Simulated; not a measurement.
# CuCl: further runs on the relaxed cell, part 2 of 2

Aim: for CuCl, fit an equation of state and compute the optical spectrum.

DFT PBE, scalar-relativistic, plane waves, PAW.

### 8 The cell scaled to 0.88 of its volume

Input file input.yaml:

```yaml
crystal:
  lattice:
    - [1.8379167998, 1.0611217591, 3.0009454661]
    - [-1.8379167998, 1.0611217591, 3.0009454661]
    - [0.0, -2.1222435182, 3.0009454661]
  atoms:
    - { symbol: Cu, position: [0.0085319845, 0.0085319845, 0.0085319845] }
    - { symbol: Cl, position: [0.7584666855, 0.7584666855, 0.7584666855] }
basis:
  ecutwfc: 420
kpoints:
  mp_grid: { grid: [12, 12, 12] }
hamiltonian:
  xc: pbe
scf:
  occupations: { method: gaussian, width: 0.02 }
output:
  forces: true
  stress: true
  eigenvalues: true
relax:
  adjacent_minimum: "off"
  f_tol: 0.01
  max_steps: 30
  cell: { stress_tol: 0.1, fix: [volume] }
```

Launch:

```
dft run input.yaml --threads 1 --pin off --max-ram 2560MiB --backend cpu --events-out ev --progress --plain --runs-dir out
```

Standard output (excerpt; [...] marks lines left out):

```text
[...]
relax step   2: F+E_penalty+E_count = -7705.31795557 eV  Δ(F+E_penalty+E_count) = -3.492e-10 eV  max|allowed force component| = 1.181e-3 eV/Å  Δτ_max = 0.0000 Å  P = +8.622 GPa  Ω = 35.116 Å³  fix = [volume]  reactions: volume +8.622 GPa  stress off target by 1.10e-2 GPa on what of the [...]
SCF converged after 4 iterations
Free energy (F): -7705.317956 eV
[...]
E sigma→0 (E₀):  -7705.317956 eV
Fermi energy:    9.477937 eV
[...]
--- Forces (eV/Å), atoms counted from 1 ---
  atom   1  Cu     0.00000000    -0.00000000    -0.00118179
  atom   2  Cl     0.00000000    -0.00000000     0.00118112
[...]
--- Stress (GPa, compression-positive) ---
        8.627315       0.000000       0.000000
        0.000000       8.627315      -0.000000
        0.000000      -0.000000       8.610778
  P = ⅓ Tr σ = 8.6218 GPa (86.218 kbar)
--- Band table (eV; the first three rows and the last of 189) ---
  k-point 0: bands = ["-102.3938", "-59.8197", "-59.8197", "-59.8196", "-8.6325", "3.5682", "3.5682", "3.5703", "7.1490", "7.1490", "9.0813", "9.0823", "9.0823", "9.8731", "15.6808", "15.6808", "15.6828"]
[...]
--- Relaxed structure (1 steps of the walk, 1 accepted, 1 SCFs on fresh bases) ---
  F+E_penalty+E_count = -7705.31795557 eV   max|allowed force component| = 1.181e-3 eV/Å   (the final SCF, on the basis selected at the relaxed cell)
  cell:  # Å, volume = 35.1156 Å³
    - [1.8379167997890313, 1.0611217591063327, 3.0009454661]
    - [-1.8379167997890313, 1.0611217591063327, 3.0009454661]
    - [0.0, -2.1222435182126653, 3.0009454661]
  atoms:
    - { symbol: Cu, position: [0.0085319845, 0.0085319845, 0.0085319845] }
    - { symbol: Cl, position: [0.7584666855000001, 0.7584666855000001, 0.7584666855000001] }
```

It took 24 s on 1 thread of Intel Xeon Platinum 8488C (Sapphire Rapids), shared host; peak memory 0.48 GiB.

### 9 Equation of state

```csv
volume (Å³/atom),energy above the lowest point (meV/atom),pressure (GPa),gap on the mesh (eV)
17.558,56.5,8.62,0.79
18.156,29.6,5.83,0.71
18.755,12.3,3.52,0.65
19.353,2.9,1.59,0.58
19.952,0.0,-0.01,0.53
20.551,2.6,-1.34,0.48
21.149,9.8,-2.45,0.43
21.947,25.1,-3.64,0.38
```

### 10 Optical spectrum

Input file input.yaml:

```yaml
crystal:
  lattice:
    - [1.9179250145, 1.1073145235, 3.1315826578]
    - [-1.9179250145, 1.1073145235, 3.1315826578]
    - [0.0, -2.2146290468, 3.1315826579]
  atoms:
    - { symbol: Cu, position: [0.0085319845, 0.0085319845, 0.0085319845] }
    - { symbol: Cl, position: [0.7584666855, 0.7584666855, 0.7584666855] }
basis:
  ecutwfc: 420
kpoints:
  mp_grid: { grid: [12, 12, 12] }
hamiltonian:
  xc: pbe
scf:
  occupations: { method: gaussian, width: 0.02 }
  n_extra_bands: 12
output:
  forces: false
  stress: false
  eigenvalues: true
  optics: { e_range: [0, 14], sigma: 0.1, nscf_kmesh: { grid: [18, 18, 18] } }
checkpoint:
  read: start.run
  write: ck
  compress: false
  write_wavefunctions: false
  write_every: 100000
```

Launch:

```
dft run input.yaml --threads 1 --pin off --max-ram 2560MiB --backend cpu --events-out ev --progress --plain --runs-dir out
```

Standard output:

```text
Warning: checkpoint.read: basis.xc_grid differs: saved 2, current 1 (points along each axis for each point of the dense box; where the key is left out runs that use forces, runs that use the stress, dielectric runs by a finite field, finite-displacement phonons, runs of phonons.displacement_patterns under a GGA or a meta-GGA, phonons by method: dfpt, dielectric runs by the response, runs on support functions, runs on PAW files under a meta-GGA or a hybrid on one, runs at kind: all_electron or under a hybrid on a GGA, runs under a text's formulas of a gradient, and runs on PAW files that evaluate rPW86 or Becke's exchange or LYP's correlation can take a finer level, which can go by the root key accuracy; a number is taken as typed: the saved number, typed, holds this deck to the state's level, where the deck is accepted there); the SCF iterates at this deck's level from the saved density; a trajectory continued from that state goes on on another energy surface; basis.xc_grid: 2, typed and accepted, keeps it on the saved one
Warning: RAYON_NUM_THREADS=1 ignored (pool sized by the plan → 1); use --threads N
scf.n_extra_bands = 12 over 13 filled bands (N_el = 26.0): the run solves 25 bands
Engine: dft, x86_64-unknown-linux-gnu
Pseudopotentials: kind: paw
Pseudopotential: Cu, paw, valence charge 19, recommended cutoff 420 eV (normal), Cu.paw
Pseudopotential: Cl, paw, valence charge 7, recommended cutoff 420 eV (normal), Cl.paw
Functional definition: PBE
  parameter kappa = 0.804
  parameter beta = 0.06672455060314922
  exchange = pbe_x(kappa = kappa, mu = beta*pi^2/3)
  correlation = pbe_c(beta = beta)
Crystal: 2 atoms, lattice volume = 39.904 Å³
Basis set: ecut = 420 eV, 749 PW (Γ)
Bands: 25, of which v1, the nominal top of the filled ones, is band 13 counted from 1 (12 counted from 0)
Symmetry: 6 space group operations
Space group: R3m (ITA 160), of the structure as read, at distance tolerance 3.4e-5 Å
k-points: 189 of 1728 (time reversal used)
Non-local potential: Cu, projectors of the file, l = 0: 3, l = 1: 2, l = 2: 3, l = 3: 1
Non-local potential: Cl, projectors of the file, l = 0: 2, l = 1: 2, l = 2: 2
PAW form: soft (Blöchl's): semilocal exchange-correlation on the pseudo side does not see the compensation charge
PAW one-centre angular grid: Cu, 590 points (default); XC on 64 Gauss nodes
PAW one-centre angular grid: Cl, 110 points (default); XC on 64 Gauss nodes
Initial density: read from a saved state, or passed on in memory by an earlier SCF of this step, an earlier step, the calling program or the single point that the run made first
Initial wavefunctions: pseudopotential atomic-orbital guess
Functional: x = pbe(κ = 0.804, μ = 0.2195149727645171), c = pbe(β = 0.06672455060314922)
iter 1 solved again at ethr=7.93e-7 eV; its pass at ethr=3.10e-3 eV (dr2=2.06e-4 eV) is discarded
SCF iter   1: F=—  HF=-7705.430857 eV  |F-HF|=—  |Δ(HF+E_count)|=         —  Δρ=3.97e-6  dr2=3.93e-9  ethr=7.93e-7  ⟨swp⟩=3.6  Hψ=36759  notcnv=0
eigensolver tolerance schedule: the retry pair's looser diagonalisation over-reported the residual by 52477.19 of it (diagonalisation noise at an unbounded share of the residual, at the tolerance the schedule requests for it); recorded, not acted on — ethr = c·dr2/N_el stays at c = 1.0e-1
preconditioner: auto → none  [insulator: Δε(μ)=0.526 eV  Ē_g=16.734 eV  σ=0.020 eV  W_gap=1.00  n_scr=14 (ndim 8)  ℏωp=24.9 eV  f_vac=0.146  D(μ)=0.00/eV (n_scr^D=0)  ε∞_Penn≈3.2]
SCF iter   2: F=—  HF=-7705.430858 eV  |F-HF|=—  |Δ(HF+E_count)|=   1.42e-6  Δρ=4.54e-6  dr2=5.16e-9  ethr=1.51e-11  ⟨swp⟩=2.5  Hψ=7858  notcnv=0
SCF iter   3: F=—  HF=-7705.430858 eV  |F-HF|=—  |Δ(HF+E_count)|=   1.29e-9  Δρ=9.64e-7  dr2=1.98e-10  ethr=1.51e-11  ⟨swp⟩=2.0  Hψ=5670  notcnv=0
SCF iter   4: F=-7705.430858 eV  HF=-7705.430858 eV  |F-HF|=6.37e-12  |Δ(HF+E_count)|=  9.37e-11  Δρ=1.23e-7  dr2=2.92e-12  ethr=1.00e-12  ⟨swp⟩=2.0  Hψ=12265  notcnv=0
SCF 1 converged in 4 iterations: F = -7705.430858 eV  dr2 = 2.92e-12
NSCF: frozen V_eff on 580 k-points
Optics k sum: 0 of 580 k-points
[...]
NSCF: frozen V_eff on 1 k-points
NSCF: frozen V_eff on 1 k-points
SCF converged after 4 iterations
Free energy (F): -7705.430858 eV
Harris-Foulkes:  -7705.430858 eV  (|F-HF|=6.37e-12)
Internal energy: -7705.430858 eV  (E = F + TS)
E sigma→0 (E₀):  -7705.430858 eV
Fermi energy:    7.539884 eV
--- Per-component energies (eV) ---
  E_band       = -520.531175
  E_kinetic    = 461.864130
  E_local      = -5880.753153  (includes V_loc(G=0)·N_el)
  E_nonlocal   = 436.820840
  E_hartree    = 2586.793991
  E_xc         = -193.853621
  E_vxc        = -233.862600  (∫ρ·V_xc dr)
  E_paw        = -2338.162430  (= ΣΔE_a)
  E_vpaw       = -478.188675  (= ΣTr[D̂ρ^β])
  E_aug_tail   = 0.000381  (compensation charges beyond the density's cutoff)
  E_ewald      = -2778.140995
  E_smearing   = -0.000000  (= −TS)
  E_closure    = 0.000000  (closes the sum)
  Σ components = -7705.430858   (vs F -7705.430858, Δ=0.00e0)
--- Band table (eV; the first three rows and the last of 189) ---
  k-point 0: bands = ["-103.7620", "-61.1911", "-61.1911", "-61.1910", "-9.7229", "2.3707", "2.3707", "2.3725", "5.8135", "5.8135", "7.2757", "7.2765", "7.2765", "7.8026", "13.9271", "13.9271", "13.9288", "18.6836", "18.6836", "19.9391", "21.8043", "21.8049", "21.8049", "24.4538", "30.9796"]
  k-point 1: bands = ["-103.7621", "-61.1911", "-61.1911", "-61.1910", "-9.6954", "2.2297", "2.3725", "2.3741", "5.8090", "5.8090", "7.0644", "7.2433", "7.2439", "8.1544", "13.7558", "14.0210", "14.0223", "18.4233", "18.4234", "20.2960", "21.3890", "22.3319", "22.3325", "25.2731", "29.8198"]
  k-point 2: bands = ["-103.7621", "-61.1912", "-61.1911", "-61.1911", "-9.6191", "1.8754", "2.3769", "2.3784", "5.8016", "5.8017", "6.7566", "7.1534", "7.1538", "8.7997", "13.4336", "14.2412", "14.2418", "18.0425", "18.0432", "20.1604", "21.9173", "23.5513", "23.5520", "26.7628", "28.1242"]
  k-point 188: bands = ["-103.7621", "-61.1915", "-61.1912", "-61.1912", "-9.2825", "0.6880", "2.3844", "2.3844", "5.8843", "5.8843", "5.9380", "6.7244", "6.7244", "10.1457", "14.0451", "14.3569", "14.3569", "19.1869", "19.9015", "19.9015", "21.4946", "22.6127", "22.6127", "29.3151", "29.3938"]
```

Run time: 2.5 min. Hardware: 1 thread of Intel Xeon Platinum 8488C (Sapphire Rapids), shared host; peak memory 1.8 GiB.

start.run is the saved state of the run that this one goes on from.

This is the independent-particle response: no local fields and no excitons. The solved bands cover transitions up to 12.0 eV in what follows. Bands above them add 0.13 to ε₁ at zero energy, put in as a constant. From optics.tsv, light polarised along x (all directions alike):

```csv
E (eV),n,κ,reflectivity,α (10⁵ cm⁻¹)
0.4,2.43,0.01,0.17,0.00
0.8,2.36,0.25,0.17,0.20
1.2,2.25,0.23,0.15,0.27
1.6,2.22,0.20,0.15,0.33
2.0,2.22,0.19,0.15,0.39
2.4,2.24,0.19,0.15,0.47
2.8,2.28,0.21,0.15,0.59
3.2,2.33,0.25,0.16,0.81
3.6,2.28,0.33,0.16,1.20
4.0,2.33,0.28,0.17,1.14
4.4,2.51,0.36,0.19,1.61
4.8,2.42,0.58,0.20,2.83
5.2,2.28,0.48,0.17,2.53
5.6,2.56,0.72,0.22,4.11
6.0,2.51,1.01,0.25,6.14
6.4,2.10,1.12,0.23,7.28
6.8,2.10,0.86,0.19,5.91
7.2,2.34,0.91,0.22,6.67
7.6,2.33,1.29,0.27,9.96
8.0,1.98,1.36,0.26,11.02
8.4,2.06,1.36,0.27,11.59
8.8,1.72,1.54,0.30,13.78
9.2,1.53,1.51,0.29,14.07
9.6,1.50,1.41,0.27,13.72
10.0,1.35,1.32,0.26,13.40
10.4,1.27,1.27,0.25,13.44
10.8,1.37,1.26,0.24,13.77
11.2,1.04,1.13,0.23,12.78
11.6,1.35,0.89,0.15,10.50
12.0,1.63,1.66,0.33,20.23
```

### 11 What came out

The summary covers parts 1 to 2.

| quantity | value |
| --- | --- |
| equilibrium volume of the fit | 19.95 Å³/atom |
| bulk modulus | 49 GPa |
| its pressure derivative | 5.1 |
| highest peak of ε₂ (x) | 6.1 at 8.6 eV |
| reflectivity at 2.2 eV (x) | 0.15 |
| ε₁ at zero energy (x) | 5.57 |
| α passes 10⁴ cm⁻¹ (x) | at 0.6 eV |

**Reading.** The fit puts the minimum at 19.95 Å³/atom with B = 49 GPa and B' = 5.1. The gap on the mesh goes from 0.79 eV at the smallest volume to 0.38 eV at the largest. The absorption edge (0.6 eV along x) is to be set beside the least direct gap on the SCF mesh, 0.53 eV. The energies are Kohn-Sham differences, with no quasiparticle shift and no excitons. With a semilocal gap the spectrum usually lies too low in energy, while excitons would move weight downwards.
